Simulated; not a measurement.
Cell and atoms are relaxed with the symmetry kept. Start:

```cif
data_structure
_symmetry_space_group_name_H-M 'P3m1'
_symmetry_Int_Tables_number 156
_cell_length_a 4.3096
_cell_length_b 4.3096
_cell_length_c 6.8078
_cell_angle_alpha 90.000
_cell_angle_beta 90.000
_cell_angle_gamma 120.000
_cell_volume 109.50
loop_
_atom_site_label
_atom_site_type_symbol
_atom_site_symmetry_multiplicity
_atom_site_Wyckoff_symbol
_atom_site_fract_x
_atom_site_fract_y
_atom_site_fract_z
_atom_site_occupancy
Bi1 Bi 1 a 0.00000 0.00000 0.00615 1
Te1 Te 1 b 0.33333 0.66667 0.26093 1
Br1 Br 1 c 0.66667 0.33333 0.73292 1
```

These are results of DFT PBEsol, scalar-relativistic, plane waves, PAW, not measurements.

Settings: cutoff 420 eV, Γ-centred mesh 6×6×4 on the computed 3-atom cell, Gaussian smearing of 0.02 eV; no spin polarisation.

Question: What does it relax to?

Answer: The volume falls by 2.13 Å³/atom to 34.37 Å³/atom, and the energy falls by 5.5 meV/atom. Final structure:
```xyz
3
Lattice="4.2648 0.0000 0.0000 -2.1324 3.6934 0.0000 0.0000 0.0000 6.5463" Properties=species:S:1:pos:R:3 pbc="T T T"
Bi    0.0000    0.0000    0.0393
Te    0.0000    2.4623    1.7774
Br    2.1324    1.2311    4.7295
```

Course of the relaxation (steps run on the plane waves of an earlier cell, and the basis is chosen afresh near the end, so energy and pressure can step there; trial steps that raised the energy were taken back; energies are free energies):

| step | E − E_final (meV/atom) | largest force component (eV/Å) | P (GPa) | V (Å³/atom) |
| --- | --- | --- | --- | --- |
| 1 | 5.5 | 0.104 | -1.07 | 36.50 |
| 2 | 0.7 | 0.050 | 0.08 | 34.89 |
| 3 | 0.2 | 0.039 | 0.01 | 34.59 |
| 4 | -0.3 | 0.020 | 0.05 | 34.28 |
| 5 | -0.3 | 0.003 | -0.01 | 34.37 |
| 6 | 0.0 | 0.003 | -0.01 | 34.37 |

Spin–orbit coupling is left out, which can shift energies with elements as heavy as these. The cell holds layers, and where no dispersion correction was added their binding is poorly described.

Time and hardware: a run of the PBEsol cell relaxation behind this (3 atoms in its input) needed 33 s of wall time on one thread of Intel Xeon Platinum 8488C (Sapphire Rapids), with a peak memory of 0.39 GiB. Launch command: `dft run input.yaml --threads 1 --pin off --max-ram 4096MiB --backend cpu --events-out ev --progress --plain --runs-dir out`. The host was shared with other jobs. The program was a development build.
